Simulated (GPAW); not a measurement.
# AlAs (F-43m) in GPAW: notebook, part 2 of 3

GPAW 26.7.0. Earlier steps stand in the parts before.

### 3 Band structure, PBEint, spin-orbit coupling, no magnetisation

Input file run.py:

```python
import numpy as np
from ase.dft.bandgap import bandgap
from ase.io import write
from ase.spacegroup import crystal
from ase.units import GPa
from gpaw import GPAW, PW, setup_paths
from gpaw.spinorbit import soc_eigenstates

setup_paths.insert(0, '.')

# As 4c
# Al 4a
atoms = crystal(['As', 'Al'],
                basis=[[0.25, 0.25, 0.25],
                       [0.0, 0.0, 0.0]],
                spacegroup=216, setting=1,  # F-43m
                cellpar=[5.6608, 5.6608, 5.6608, 90.0, 90.0, 90.0],
                primitive_cell=True)

calc = GPAW(mode=PW(600),
            xc='GGA_X_PBEINT+GGA_C_PBEINT',
            kpts={'size': (8, 8, 8), 'gamma': True},
            occupations={'name': 'fermi-dirac', 'width': 0.05},
            nbands=11,
            convergence={'density': 1e-05, 'energy': 1e-05},
            maxiter=150,
            txt='gpaw.txt')
atoms.calc = calc
energy = atoms.get_potential_energy()
forces = atoms.get_forces()
stress = atoms.get_stress()
calc.write('gs.gpw')
write('result.traj', atoms)
print(f'Energy: {energy:.6f} eV')
print('Forces (eV/A):')
print(forces.round(4))
print('Stress (GPa):', (stress / GPa).round(3))
print('Fermi level:', round(calc.get_fermi_level(), 4), 'eV')
print(f'Gap: {bandgap(calc)[0]:.4f} eV, direct: {bandgap(calc, direct=True)[0]:.4f} eV')

path = atoms.cell.bandpath('GXWKGLUWLK,UX', npoints=60, eps=1e-4)
bs_calc = calc.fixed_density(kpts=path, symmetry='off', nbands=21,
                             convergence={'bands': 'CBM+6.0', 'eigenstates': 1e-6}, txt='bands.txt')
bs = bs_calc.band_structure()
bs.write('bs.json')
print(f'Gap on the path: {bandgap(bs_calc)[0]:.4f} eV')

soc = soc_eigenstates(bs_calc, theta=0, phi=0)
np.savetxt('soc_bands.dat', soc.eigenvalues(), fmt='%.4f')
mesh = soc_eigenstates('gs.gpw', theta=0, phi=0)
np.savetxt('soc_mesh.dat', mesh.eigenvalues(), fmt='%.4f')
print('Fermi level with spin-orbit coupling:', round(mesh.fermi_level, 4), 'eV')
```

Potentials or basis: PAW data sets generated in the run's folder for this functional, pw.

On the command line:

```console
gpaw-setup -f GGA_X_PBEINT+GGA_C_PBEINT Al As
OMP_NUM_THREADS=1 python run.py
```

gpaw.txt:

```text
__  _  _
 | _ |_)|_||  |
 |__||  | ||/\| - 26.7.0

Input parameters:
  mode=PW(ecut=600.0),
  convergence={'density': 1e-05, 'energy': 1e-05},
  kpts=MonkhorstPack(size=(8, 8, 8), gamma=True),
  maxiter=150,
  nbands=11,
  occupations=Occupations(name='fermi-dirac', width=0.05),
  xc=XC(name='GGA_X_PBEINT+GGA_C_PBEINT')

Diagonalizing LCAO Hamiltonian
Converting LCAO to pw mode

           As

       Al

Atoms  # Å, Bohr magnetons
|   | symbol |        x |        y |        z |    initial magnetic moments |
|---|--------|----------|----------|----------|-----------------------------|
| 0 |     As | 1.415200 | 1.415200 | 1.415200 | ( 0.0000,  0.0000,  0.0000) |
| 1 |     Al | 0.000000 | 0.000000 | 0.000000 | ( 0.0000,  0.0000,  0.0000) |

Unit cell  # Å
| periodic |        x |        y |        z |  lengths |    angles |
|----------|----------|----------|----------|----------|-----------|
|      yes | 0.000000 | 2.830400 | 2.830400 | 4.002790 | 60.000000 |
|      yes | 2.830400 | 0.000000 | 2.830400 | 4.002790 | 60.000000 |
|      yes | 2.830400 | 2.830400 | 0.000000 | 4.002790 | 60.000000 |

Number of symmetries: 24
Symmetry operations  # r_c * U_cc + t_c -> r_c
|    | kind |            matrix            |
|----|------|------------------------------|
|  0 |  E   |  1, 0, 0,  0, 1, 0,  0, 0, 1 |
|  1 |  σ   |  1, 0, 0,  0, 0, 1,  0, 1, 0 |
|  2 |  σ   |  1, 0,-1,  0, 1,-1,  0, 0,-1 |
|  3 |  C3  |  1, 0,-1,  0, 0,-1,  0, 1,-1 |
|  4 |  C3  |  1,-1, 0,  0,-1, 1,  0,-1, 0 |
|  5 |  σ   |  1,-1, 0,  0,-1, 0,  0,-1, 1 |
|  6 |  σ   |  0, 1, 0,  1, 0, 0,  0, 0, 1 |
|  7 |  C3  |  0, 1, 0,  0, 0, 1,  1, 0, 0 |
|  8 |  C2  |  0, 1,-1,  1, 0,-1,  0, 0,-1 |
|  9 |  S4  |  0, 1,-1,  0, 0,-1,  1, 0,-1 |
| 10 |  C3  |  0, 0, 1,  1, 0, 0,  0, 1, 0 |
| 11 |  σ   |  0, 0, 1,  0, 1, 0,  1, 0, 0 |
| 12 |  S4  |  0, 0,-1,  1, 0,-1,  0, 1,-1 |
| 13 |  C3  |  0, 0,-1,  0, 1,-1,  1, 0,-1 |
| 14 |  S4  |  0,-1, 1,  1,-1, 0,  0,-1, 0 |
| 15 |  C2  |  0,-1, 1,  0,-1, 0,  1,-1, 0 |
| 16 |  C3  |  0,-1, 0,  1,-1, 0,  0,-1, 1 |
| 17 |  S4  |  0,-1, 0,  0,-1, 1,  1,-1, 0 |
| 18 |  S4  | -1, 1, 0, -1, 0, 1, -1, 0, 0 |
| 19 |  C3  | -1, 1, 0, -1, 0, 0, -1, 0, 1 |
| 20 |  C3  | -1, 0, 1, -1, 1, 0, -1, 0, 0 |
| 21 |  S4  | -1, 0, 1, -1, 0, 0, -1, 1, 0 |
| 22 |  σ   | -1, 0, 0, -1, 1, 0, -1, 0, 1 |
| 23 |  C2  | -1, 0, 0, -1, 0, 1, -1, 1, 0 |

BZ-sampling:
  Number of BZ points: 512
  Number of IBZ points: 29

  Monkhorst-Pack size: [8, 8, 8]
  Monkhorst-Pack shift: [0.0625, 0.0625, 0.0625]

K-points  # in reciprocal-cell coordinates
|     |                                coordinates |     weight |
|-----|--------------------------------------------|------------|
|   0 | (  0.00000000,   0.00000000,   0.00000000) | 0.00195312 |
|   1 | (  0.12500000,   0.12500000,   0.00000000) | 0.01171875 |
|   2 | (  0.12500000,   0.12500000,   0.12500000) | 0.01562500 |
|   3 | (  0.25000000,   0.12500000,   0.12500000) | 0.02343750 |
|   4 | (  0.25000000,   0.25000000,   0.00000000) | 0.01171875 |
|   5 | (  0.25000000,   0.25000000,   0.12500000) | 0.04687500 |
|   6 | (  0.25000000,   0.25000000,   0.25000000) | 0.01562500 |
|   7 | (  0.37500000,   0.25000000,  -0.37500000) | 0.04687500 |
|   8 | (  0.37500000,   0.25000000,   0.12500000) | 0.04687500 |
|   9 | (  0.37500000,   0.25000000,   0.25000000) | 0.04687500 |
| ... |                                            |            |
|  28 | (  0.50000000,   0.50000000,   0.50000000) | 0.00781250 |

Plane wave coefficients: 1540
Cutoff: 600.0 eV

Spin-components: 1 (collinear spins)
Bands:           11
Projectors:      10
Spin-degeneracy: 2
Datatype:        complex128

Parallelization:
  kpt:    1
  domain: 1
  band:   1

Density:
  Valence electrons: 8.0
  Components: 1
  Grid points: [24 24 24]
  Charge: 0.0  # |e|

Potential:
  Grid points: [24 24 24]

species:
  As:
    name:    Arsenic
    Z:       33.0
    valence: 5
    core:    28
    charge:  0.0  # [|e|]
    compensation charges:
      type: gauss
      rc: 0.33  # [Å]
      lmax: 2
    cutoffs:
      filter: 1.87  # [Å]
      core: 2.96  # [Å]
    projectors
    | kind |    occ | energy [eV] | rcut [Å] |
    |------|--------|-------------|----------|
    |   4s |  2.000 |     -14.429 |    1.058 |
    |   4p |  3.000 |      -5.153 |    1.058 |
    |    s |        |      12.782 |    1.058 |
    |    p |        |      22.059 |    1.058 |
    |    d |        |       0.000 |    1.058 |

    Using partial waves for As as LCAO basis

  Al:
    name:    Aluminium
    Z:       13.0
    valence: 3
    core:    10
    charge:  0.0  # [|e|]
    compensation charges:
      type: gauss
      rc: 0.34  # [Å]
      lmax: 2
    cutoffs:
      filter: 1.91  # [Å]
      core: 2.36  # [Å]
    projectors
    | kind |    occ | energy [eV] | rcut [Å] |
    |------|--------|-------------|----------|
    |   3s |  2.000 |      -7.679 |    1.085 |
    |   3p |  1.000 |      -2.671 |    1.085 |
    |    s |        |      19.532 |    1.085 |
    |    p |        |      24.541 |    1.085 |
    |    d |        |       0.000 |    1.085 |

    Using partial waves for Al as LCAO basis

Reference energy: -68052.513060  # eV

eigensolver:
  PPCG
  Converge bands: occupied
  niter=2

density mixing:
  MSR1-Mixer
  Pratt-step length: 0.05
  Maximum mixing coefficient: 0.75
  Old densities: 10
  SVD Regularization: 0.005
  Good broyden scale: 1.0
  Trust region scale: 1.0
  Backstep threshold: 4.0
  History deletion threshold: 6.0
  Fourier metric: weight=20.0, sigma=0.015

occupation numbers:
  Fermi-Dirac:
    width: 0.0500  # eV

poisson solver:
  ecut: 4800.0  # eV

xc functional:
  name: GGA_X_PBEINT+GGA_C_PBEINT with 2 nearest neighbor stencil

convergence criteria:
- Maximum integral of absolute [dens]ity change: 1e-05 electrons / valence electron
- Maximum [total energy] change in last 3 cyles: 1e-05 eV / valence electron
- Maximum integral of absolute [eigenst]ate change: 4e-08 eV^2 / valence electron
maximum number of iterations: 150

SCF iterations
|iter     | |      energy | eigst |  dens |
|---------|-|-------------|-------|-------|
|iter:   1| |   -9.898602 | -0.46 |       |
|iter:   2| |   -9.874859 | -2.68 | -0.84 |
|iter:   3| |   -9.764737 | -2.08 | -0.87 |
|iter:   4| |   -9.763977 | -3.45 | -1.49 |
|iter:   5| |   -9.763956 | -4.56 | -2.05 |
|iter:   6| |   -9.763958c| -6.20 | -2.88 |
|iter:   7| |   -9.763958c| -7.78c| -3.80 |
|iter:   8| |   -9.763959c| -8.64c| -4.22 |
|iter:   9| |   -9.763959c| -9.20c| -5.30c|

Converged in 9 steps
Energy contributions relative to reference atoms: (reference = -68052.513060)

Energy contributions:
  Kinetic:          19.027188
  Coulomb:         -16.928909
  Zero:             -0.022377
  External:          0.000000
  Xc:              -11.839861
  Entropy:          -0.000000
  Spinorbit:         0.000000
  ----------------------------
  Free energy:      -9.763959
  Extrapolated:     -9.763959

dipole moment: (-13.036332, -13.036332, -13.036332)  # |e|*Ang

Fermi level: 4.953
Eigenvalues  # (at kpt = [0.000, 0.000, 0.000])
| band index |      eig [eV] | occ [0-2] |
|------------|---------------|-----------|
|          0 |        -7.588 |     2.000 |
|          1 |         4.281 |     2.000 |
|          2 |         4.281 |     2.000 |
|          3 |         4.281 |     2.000 |
|          4 |         6.316 |     0.000 |
|          5 |         8.548 |     0.000 |
|          6 |         8.548 |     0.000 |
|          7 |         8.548 |     0.000 |
|          8 |        13.112 |     0.000 |
|          9 |        13.279 |     0.000 |
|         10 |        13.279 |     0.000 |

Gap: 1.329 eV
Transition (v -> c):
  (s=0, k=0, n=3, [0.00, 0.00, 0.00]) -> (s=0, k=24, n=4, [0.50, 0.50, 0.00])
Direct/indirect transitions are different
Direct gap: 2.035 eV
Transition at: (s=0, k=0, n=3, [0.00, 0.00, 0.00])

Forces  # eV/Ang
|       x |        y |        z |
|---------|----------|----------|
| 0.00000 |  0.00000 | -0.00000 |  # As   0
| 0.00000 | -0.00000 | -0.00000 |  # Al   1

Stress tensor  # eV/Ang^3
|         x |         y |         z |
|-----------|-----------|-----------|
| -0.010226 |  0.000000 | -0.000000 |
|  0.000000 | -0.010226 |  0.000000 |
| -0.000000 |  0.000000 | -0.010226 |

# Writing to gs.gpw (mode='')
```

Results:

```
Free energy             : -9.7640 eV
Pressure                : 1.6 GPa
Band gap on the k mesh  : 1.23 eV, indirect (least direct gap 1.93 eV)
Band gap along the path : 1.23 eV, indirect (least direct gap 1.93 eV)
```

Levels at the corners of the path, in eV from the valence-band top:
```csv
point,band 4,band 5,band 6,band 7,band 8,band 9,band 10,band 11,band 12,band 13
Γ,-0.31,0.00,0.00,0.00,0.00,1.93,1.93,4.14,4.14,4.18
X,-5.54,-2.36,-2.36,-2.23,-2.23,1.23,1.23,2.14,2.14,10.14
W,-5.15,-3.39,-3.26,-2.96,-2.96,4.14,4.14,5.49,5.56,5.57
K,-5.25,-3.61,-3.52,-1.92,-1.92,2.05,2.06,4.80,4.85,8.04
Γ,-0.31,0.00,0.00,0.00,0.00,1.93,1.93,4.14,4.14,4.18
L,-5.70,-1.02,-1.02,-0.84,-0.84,2.02,2.02,4.52,4.52,4.54
U,-5.25,-3.61,-3.52,-1.92,-1.92,2.05,2.06,4.80,4.85,8.04
W,-5.15,-3.39,-3.26,-2.96,-2.96,4.14,4.14,5.49,5.56,5.57
L,-5.70,-1.02,-1.02,-0.84,-0.84,2.02,2.02,4.52,4.52,4.54
K,-5.25,-3.61,-3.52,-1.92,-1.92,2.05,2.06,4.80,4.85,8.04
U,-5.25,-3.61,-3.52,-1.92,-1.92,2.05,2.06,4.80,4.85,8.04
X,-5.54,-2.36,-2.36,-2.23,-2.23,1.23,1.23,2.14,2.14,10.14
```

Caveat: spin-orbit coupling was added after a scalar SCF, so levels and gaps hold it while energy, forces, pressure and moments don't; this program's spin-orbit splittings come out too wide for heavy elements.

### 4 Band structure, revTPSS, spin-orbit coupling, no magnetisation

run.py, as its differences from that of step 3:

```diff
@@ -2,21 +2,11 @@
 from ase.dft.bandgap import bandgap
-from ase.io import write
-from ase.spacegroup import crystal
+from ase.io import read, write
 from ase.units import GPa
-from gpaw import GPAW, PW, setup_paths
+from gpaw import GPAW, PW
 from gpaw.spinorbit import soc_eigenstates
 
-setup_paths.insert(0, '.')
-
-# As 4c
-# Al 4a
-atoms = crystal(['As', 'Al'],
-                basis=[[0.25, 0.25, 0.25],
-                       [0.0, 0.0, 0.0]],
-                spacegroup=216, setting=1,  # F-43m
-                cellpar=[5.6608, 5.6608, 5.6608, 90.0, 90.0, 90.0],
-                primitive_cell=True)
+atoms = read('AlAs.cif')
 
 calc = GPAW(mode=PW(600),
-            xc='GGA_X_PBEINT+GGA_C_PBEINT',
+            xc='MGGA_X_REVTPSS+MGGA_C_REVTPSS',
             kpts={'size': (8, 8, 8), 'gamma': True},
@@ -25,2 +15,3 @@
             convergence={'density': 1e-05, 'energy': 1e-05},
+            eigensolver='davidson',
             maxiter=150,
@@ -47,5 +38,5 @@
 
-soc = soc_eigenstates(bs_calc, theta=0, phi=0)
+soc = soc_eigenstates(bs_calc, theta=0, phi=0, ignore_xc_potential=True)
 np.savetxt('soc_bands.dat', soc.eigenvalues(), fmt='%.4f')
-mesh = soc_eigenstates('gs.gpw', theta=0, phi=0)
+mesh = soc_eigenstates('gs.gpw', theta=0, phi=0, ignore_xc_potential=True)
 np.savetxt('soc_mesh.dat', mesh.eigenvalues(), fmt='%.4f')
```

Input file AlAs.cif:

```cif
data_AlAs
_cell_length_a 4.00279007
_cell_length_b 4.00279007
_cell_length_c 4.00279007
_cell_angle_alpha 60.00000000
_cell_angle_beta 60.00000000
_cell_angle_gamma 60.00000000
_space_group_name_H-M_alt 'P1'
_space_group_name_Hall 'P 1'
_space_group_IT_number 1
loop_
_space_group_symop_operation_xyz
'x,y,z'
loop_
_atom_site_label
_atom_site_type_symbol
_atom_site_symmetry_multiplicity
_atom_site_Wyckoff_symbol
_atom_site_fract_x
_atom_site_fract_y
_atom_site_fract_z
_atom_site_occupancy
As1 As 1 a 0.7500000000 0.7500000000 0.7500000000 1
Al1 Al 1 a 0.0000000000 0.0000000000 0.0000000000 1
```

Potentials or basis: GPAW PAW data sets (gpaw-data 1.2.1), pw.

On the command line:

```console
OMP_NUM_THREADS=1 python run.py
```

It converged, with:

```yaml
Free_energy: -2.9134 eV
Pressure: 1.3 GPa
Band_gap_on_the_k_mesh: 1.32 eV, indirect (least direct gap 2.24 eV)
Band_gap_along_the_path: 1.33 eV, indirect (least direct gap 2.24 eV)
```

Levels at the corners of the path, in eV from the valence-band top:
| point | band 5 | band 6 | band 7 | band 8 | band 9 | band 10 | band 11 | band 12 |
| --- | --- | --- | --- | --- | --- | --- | --- | --- |
| Γ | 0.00 | 0.00 | 0.00 | 0.00 | 2.24 | 2.24 | 4.40 | 4.40 |
| X | -2.35 | -2.35 | -2.23 | -2.23 | 1.33 | 1.33 | 2.31 | 2.31 |
| W | -3.40 | -3.28 | -2.97 | -2.96 | 4.21 | 4.22 | 5.75 | 5.86 |
| K | -3.62 | -3.53 | -1.91 | -1.91 | 2.19 | 2.20 | 4.98 | 5.03 |
| Γ | 0.00 | 0.00 | 0.00 | 0.00 | 2.24 | 2.24 | 4.40 | 4.40 |
| L | -1.01 | -1.01 | -0.83 | -0.83 | 2.26 | 2.26 | 4.75 | 4.75 |
| U | -3.62 | -3.53 | -1.91 | -1.91 | 2.19 | 2.20 | 4.98 | 5.03 |
| W | -3.40 | -3.28 | -2.97 | -2.96 | 4.21 | 4.22 | 5.75 | 5.86 |
| L | -1.01 | -1.01 | -0.83 | -0.83 | 2.26 | 2.26 | 4.75 | 4.75 |
| K | -3.62 | -3.53 | -1.91 | -1.91 | 2.19 | 2.20 | 4.98 | 5.03 |
| U | -3.62 | -3.53 | -1.91 | -1.91 | 2.19 | 2.20 | 4.98 | 5.03 |
| X | -2.35 | -2.35 | -2.23 | -2.23 | 1.33 | 1.33 | 2.31 | 2.31 |

Caveat: spin-orbit coupling was added after a scalar SCF, so levels and gaps hold it while energy, forces, pressure and moments don't; this program's spin-orbit splittings come out too wide for heavy elements; the PAW data sets were made with another functional, which shifts forces and pressure a little.

[end of part 2 of 3]
